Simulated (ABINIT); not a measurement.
# InTe (Fm-3m) in ABINIT: single point with PBE

Aim: the single point of InTe with PBE.

All numbers are computed with ABINIT 10.8.3 (patched build); they aren't measurements. Logs are shortened: lines on timing, memory, paths and dates and some standing lists are left out, and cuts for length are marked. The log counts tension as positive stress, the text compression.

## 1. The structure

It takes space group Fm-3m (No. 225, cubic). Conventional cell: a = 6.160 Å, b = 6.160 Å, c = 6.160 Å, α = 90.00°, β = 90.00°, γ = 90.00°. Te (site symmetry m-3m) has 6 In at 3.08 Å as nearest neighbours. In (site symmetry m-3m) is surrounded by 6 Te at 3.08 Å.

## 2. Single point, PBE

File run.abi:

```
# Pseudopotentials
pp_dirpath "./"
pseudos "Te.upf, In.upf"

# Structure
acell 3*1.0
rprim
     0.0000000000     5.8203564638     5.8203564638
     5.8203564638     0.0000000000     5.8203564638
     5.8203564638     5.8203564638     0.0000000000
ntypat 2
znucl 52 49
natom 2
typat 1 2
xcart
     5.8203564638     5.8203564638     5.8203564638
     0.0000000000     0.0000000000     0.0000000000

# Plane-wave basis
ecut 35.0

# k points
kptopt 1
ngkpt 6 6 6
nshiftk 1
shiftk 0.0 0.0 0.0

# Exchange and correlation
ixc 11

# Bands and occupations
nband 19
occopt 3
tsmear 0.00183747

# SCF cycle
nstep 100
tolvrs 1.0e-10

# Output
iomode 3
prtwf 0
prteig 0
prtebands 0
prtden 1
prtvha 1
prtvclmb 1
prtpot 1
prtelf 1
```

Potentials or basis: PseudoDojo NC SR PBE v0.4.1 standard.

Command:

```
$ mpirun --bind-to none -np 4 abinit run.abi > log 2>&1
```

run.abo:

```text
.Version 10.8.3 of ABINIT
 Symmetries : space group Fm -3 m (#225); Bravais cF (face-center cubic)
================================================================================
 Values of the parameters that define the memory need of the present run
     intxc =       0    ionmov =       0      iscf =       7    lmnmax =       6
     lnmax =       6     mgfft =      45  mpssoang =       3    mqgrid =    3001
     natom =       2  nloc_mem =       1    nspden =       1   nspinor =       1
    nsppol =       1      nsym =      48    n1xccc =    2501    ntypat =       2
    occopt =       3   xclevel =       2
       mpw =        3924          nfft =       91125          nkpt =          16
================================================================================
================================================================================

--------------------------------------------------------------------------------
------------- Echo of variables that govern the present computation ------------
--------------------------------------------------------------------------------
 -outvars: echo values of preprocessed input variables --------
            acell      1.0000000000E+00  1.0000000000E+00  1.0000000000E+00 Bohr
              amu      1.27600000E+02  1.14820000E+02
             ecut      3.50000000E+01 Hartree
              ixc          11
         kptrlatt        6    0    0      0    6    0      0    0    6
          kptrlen      4.93873623E+01
            natom           2
            nband          19
            ngfft          45      45      45
             nkpt          16
            nstep         100
             nsym          48
           ntypat           2
           occopt           3
        prtebands           0
           prteig           0
           prtelf           1
           prtpot           1
         prtvclmb           1
           prtvha           1
            prtwf           0
            rprim      0.0000000000E+00  5.8203564638E+00  5.8203564638E+00
                       5.8203564638E+00  0.0000000000E+00  5.8203564638E+00
                       5.8203564638E+00  5.8203564638E+00  0.0000000000E+00
          spgroup         225
           tolvrs      1.00000000E-10
           tsmear      1.83747000E-03 Hartree
            typat      1  2
           xangst      3.0799999979E+00  3.0799999979E+00  3.0799999979E+00
                       0.0000000000E+00  0.0000000000E+00  0.0000000000E+00
            xcart      5.8203564638E+00  5.8203564638E+00  5.8203564638E+00
                       0.0000000000E+00  0.0000000000E+00  0.0000000000E+00
             xred      5.0000000000E-01  5.0000000000E-01  5.0000000000E-01
                       0.0000000000E+00  0.0000000000E+00  0.0000000000E+00
            znucl       52.00000   49.00000

================================================================================

 chkinp: Checking input parameters for consistency.

================================================================================
== DATASET  1 ==================================================================

--- !DatasetInfo
iteration_state: {dtset: 1, }
dimensions: {natom: 2, nkpt: 16, mband: 19, nsppol: 1, nspinor: 1, nspden: 1, mpw: 3924, }
cutoff_energies: {ecut:  35.0, pawecutdg:  -1.0, }
electrons: {nelect:   2.90000000E+01, charge:   0.00000000E+00, occopt:   3.00000000E+00, tsmear:   1.83747000E-03, }
meta: {optdriver: 0, ionmov: 0, optcell: 0, iscf: 7, paral_kgb: 0, }
...

 Exchange-correlation functional for the present dataset will be:
  GGA: Perdew-Burke-Ernzerhof functional - ixc=11
  J.P.Perdew, K.Burke, M.Ernzerhof, PRL 77, 3865 (1996)

 Real(R)+Recip(G) space primitive vectors, cartesian coordinates (Bohr,Bohr^-1):
 R(1)=  0.0000000  5.8203565  5.8203565  G(1)= -0.0859054  0.0859054  0.0859054
 R(2)=  5.8203565  0.0000000  5.8203565  G(2)=  0.0859054 -0.0859054  0.0859054
 R(3)=  5.8203565  5.8203565  0.0000000  G(3)=  0.0859054  0.0859054 -0.0859054
 Unit cell volume ucvol=  3.9434719E+02 bohr^3
 Angles (23,13,12)=  6.00000000E+01  6.00000000E+01  6.00000000E+01 degrees

 getcut: wavevector=  0.0000  0.0000  0.0000  ngfft=  45  45  45
         ecut(hartree)=     35.000   => boxcut(ratio)=   2.00719

--- Pseudopotential description ------------------------------------------------
- pspini: atom type   1  psp file is ./Te.upf
12 -101130 2 -1 1294                          pspcod,pspxc,lmax,lloc,mmax
     nproj     2     2     2

- pspini: atom type   2  psp file is ./In.upf
12 -101130 2 -1 1964                          pspcod,pspxc,lmax,lloc,mmax
     nproj     2     2     2

   1.79952976E+03                                ecore*ucvol(ha*bohr**3)
--------------------------------------------------------------------------------

================================================================================

--- !BeginCycle
iteration_state: {dtset: 1, }
solver: {iscf: 7, nstep: 100, nline: 4, wfoptalg: 0, }
tolerances: {tolvrs: 1.00E-10, }
...

     iter   Etot(hartree)      deltaE(h)  residm     vres2
 ETOT  1  -170.60277995288    -1.706E+02 5.788E-01 1.227E+02
 ETOT  2  -171.31597558409    -7.132E-01 2.097E-02 8.212E+01
 ETOT  3  -171.32849784854    -1.252E-02 6.020E-03 7.784E+00
 ETOT  4  -171.32966973307    -1.172E-03 1.298E-03 1.417E-01
 ETOT  5  -171.32968548336    -1.575E-05 1.916E-04 2.358E-02
 ETOT  6  -171.32968890902    -3.426E-06 1.058E-04 3.601E-04
 ETOT  7  -171.32968895633    -4.731E-08 3.013E-05 8.452E-06
 ETOT  8  -171.32968895782    -1.485E-09 3.393E-05 1.526E-06
 ETOT  9  -171.32968895810    -2.817E-10 1.673E-05 1.358E-08
 ETOT 10  -171.32968895810    -4.263E-13 2.899E-05 2.996E-10
 ETOT 11  -171.32968895809     5.940E-12 1.472E-05 6.938E-11

 At SCF step   11       vres2   =  6.94E-11 < tolvrs=  1.00E-10 =>converged.

 Compute ELF
--------------------------------------------------------------------------------

 Compute kinetic energy density

 Compute gradient of the electron density
 Electron Localization Function (ELF) [min:0;max:1]
)     Maximum=    6.6255E-01  at reduced coord.    0.3111    0.6889    0.7111
)     Minimum=    6.2897E-07  at reduced coord.    0.5111    0.4889    0.4889
   Integrated=    1.1594E+02

--------------------------------------------------------------------------------
 End of ELF section

 Cartesian components of stress tensor (hartree/bohr^3)
  sigma(1 1)= -9.43993658E-05  sigma(3 2)=  0.00000000E+00
  sigma(2 2)= -9.43993658E-05  sigma(3 1)=  0.00000000E+00
  sigma(3 3)= -9.43993658E-05  sigma(2 1)=  0.00000000E+00

--- !ResultsGS
iteration_state: {dtset: 1, }
comment   : Summary of ground state results
lattice_vectors:
- [  0.0000000,   5.8203565,   5.8203565, ]
- [  5.8203565,   0.0000000,   5.8203565, ]
- [  5.8203565,   5.8203565,   0.0000000, ]
lattice_lengths: [   8.23123,    8.23123,    8.23123, ]
lattice_angles: [ 60.000,  60.000,  60.000, ] # degrees, (23, 13, 12)
lattice_volume:   3.9434719E+02
convergence: {deltae:  5.940E-12, res2:  6.938E-11, residm:  1.472E-05, diffor: null, }
etotal    :  -1.71329689E+02
entropy   :   0.00000000E+00
fermie    :   2.11576801E-01
cartesian_stress_tensor: # hartree/bohr^3
- [ -9.43993658E-05,   0.00000000E+00,   0.00000000E+00, ]
- [  0.00000000E+00,  -9.43993658E-05,   0.00000000E+00, ]
- [  0.00000000E+00,   0.00000000E+00,  -9.43993658E-05, ]
pressure_GPa:   2.7773E+00
xred      :
- [  5.0000E-01,   5.0000E-01,   5.0000E-01, Te]
- [  0.0000E+00,   0.0000E+00,   0.0000E+00, In]
cartesian_forces: # hartree/bohr
- [ -0.00000000E+00,  -0.00000000E+00,  -0.00000000E+00, ]
- [ -0.00000000E+00,  -0.00000000E+00,  -0.00000000E+00, ]
force_length_stats: {min:   0.00000000E+00, max:   0.00000000E+00, mean:   0.00000000E+00, }
...

 Integrated electronic density in atomic spheres:
 ------------------------------------------------
 Atom  Sphere_radius  Integrated_density
    1        2.00000         11.93100399
    2        2.00000          9.91216678
================================================================================

 ----iterations are completed or convergence reached----

 Mean square residual over all n,k,spin=   97.010E-09; max=  14.723E-06
 reduced coordinates (array xred) for    2 atoms
       0.500000000000      0.500000000000      0.500000000000
       0.000000000000      0.000000000000      0.000000000000
 rms dE/dt=  0.0000E+00; max dE/dt=  0.0000E+00; dE/dt below (all hartree)
    1       0.000000000000      0.000000000000      0.000000000000
    2       0.000000000000      0.000000000000      0.000000000000

 cartesian coordinates (angstrom) at end:
    1      3.07999999788542     3.07999999788542     3.07999999788542
    2      0.00000000000000     0.00000000000000     0.00000000000000

 cartesian forces (hartree/bohr) at end:
    1     -0.00000000000000    -0.00000000000000    -0.00000000000000
    2     -0.00000000000000    -0.00000000000000    -0.00000000000000
 frms,max,avg= 0.0000000E+00 0.0000000E+00   0.000E+00  0.000E+00  0.000E+00 h/b

 cartesian forces (eV/Angstrom) at end:
    1     -0.00000000000000    -0.00000000000000    -0.00000000000000
    2     -0.00000000000000    -0.00000000000000    -0.00000000000000
 frms,max,avg= 0.0000000E+00 0.0000000E+00   0.000E+00  0.000E+00  0.000E+00 e/A
 length scales=  1.000000000000  1.000000000000  1.000000000000 bohr
              =  0.529177210544  0.529177210544  0.529177210544 angstroms
 Fermi (or HOMO) energy (hartree) =   0.21158   Average Vxc (hartree)=  -0.37300
 Eigenvalues (hartree) for nkpt=  16  k points:
 kpt#   1, nband= 19, wtk=  0.00463, kpt=  0.0000  0.0000  0.0000 (reduced coord)
  -1.14565   -1.14565   -1.14559   -1.14559   -1.14559   -0.32403   -0.32403   -0.32331
  -0.32331   -0.32331   -0.24697    0.13573    0.15728    0.15728    0.15728    0.41485
   0.41485    0.41490    0.42201
      occupation numbers for kpt#   1
   2.00000    2.00000    2.00000    2.00000    2.00000    2.00000    2.00000    2.00000
   2.00000    2.00000    2.00000    2.00000    2.00000    2.00000    2.00000    0.00000
   0.00000    0.00000    0.00000
 prteigrs : prtvol=0 or 1, do not print more k-points.

--- !EnergyTerms
iteration_state     : {dtset: 1, }
comment             : Components of total free energy in Hartree
kinetic             :  9.88825665188005E+01
hartree             :  4.02375820067503E+01
xc                  : -4.46924729609290E+01
Ewald energy        : -1.03167876251807E+02
psp_core            :  4.56331329284930E+00
local_psp           : -1.22839433801064E+02
non_local_psp       : -4.43126659401391E+01
internal            : -1.71328987135539E+02
'-kT*entropy'       : -7.01822552227260E-04
total_energy        : -1.71329688958091E+02
total_energy_eV     : -4.66211834164241E+03
band_energy         : -1.44524242338581E+01
...

 Cartesian components of stress tensor (hartree/bohr^3)
  sigma(1 1)= -9.43993658E-05  sigma(3 2)=  0.00000000E+00
  sigma(2 2)= -9.43993658E-05  sigma(3 1)=  0.00000000E+00
  sigma(3 3)= -9.43993658E-05  sigma(2 1)=  0.00000000E+00

-Cartesian components of stress tensor (GPa)         [Pressure=  2.7773E+00 GPa]
- sigma(1 1)= -2.77732523E+00  sigma(3 2)=  0.00000000E+00
- sigma(2 2)= -2.77732523E+00  sigma(3 1)=  0.00000000E+00
- sigma(3 3)= -2.77732523E+00  sigma(2 1)=  0.00000000E+00

== END DATASET(S) ==============================================================
================================================================================

 -outvars: echo values of variables after computation  --------
            acell      1.0000000000E+00  1.0000000000E+00  1.0000000000E+00 Bohr
           etotal     -1.7132968896E+02
            fcart     -0.0000000000E+00 -0.0000000000E+00 -0.0000000000E+00
                      -0.0000000000E+00 -0.0000000000E+00 -0.0000000000E+00
            rprim      0.0000000000E+00  5.8203564638E+00  5.8203564638E+00
                       5.8203564638E+00  0.0000000000E+00  5.8203564638E+00
                       5.8203564638E+00  5.8203564638E+00  0.0000000000E+00
           strten     -9.4399365837E-05 -9.4399365837E-05 -9.4399365837E-05
                       0.0000000000E+00  0.0000000000E+00  0.0000000000E+00
           xangst      3.0799999979E+00  3.0799999979E+00  3.0799999979E+00
                       0.0000000000E+00  0.0000000000E+00  0.0000000000E+00
             xred      5.0000000000E-01  5.0000000000E-01  5.0000000000E-01
                       0.0000000000E+00  0.0000000000E+00  0.0000000000E+00
 Calculation completed.
```

Run time: 15 s. Hardware: 4 MPI ranks of Arm Neoverse V1, shared host; peak memory 0.32 GiB.

What came out:

```yaml
Free_energy: -4662.1183 eV
Pressure: 2.8 GPa
Band_gap_on_the_k_mesh: none (metal or under the smearing width)
Valence_electrons_inside_the_program's_atomic_spheres: Te 11.93; In 9.91
```

Spin-orbit coupling is left out, which matters for the levels of Te.
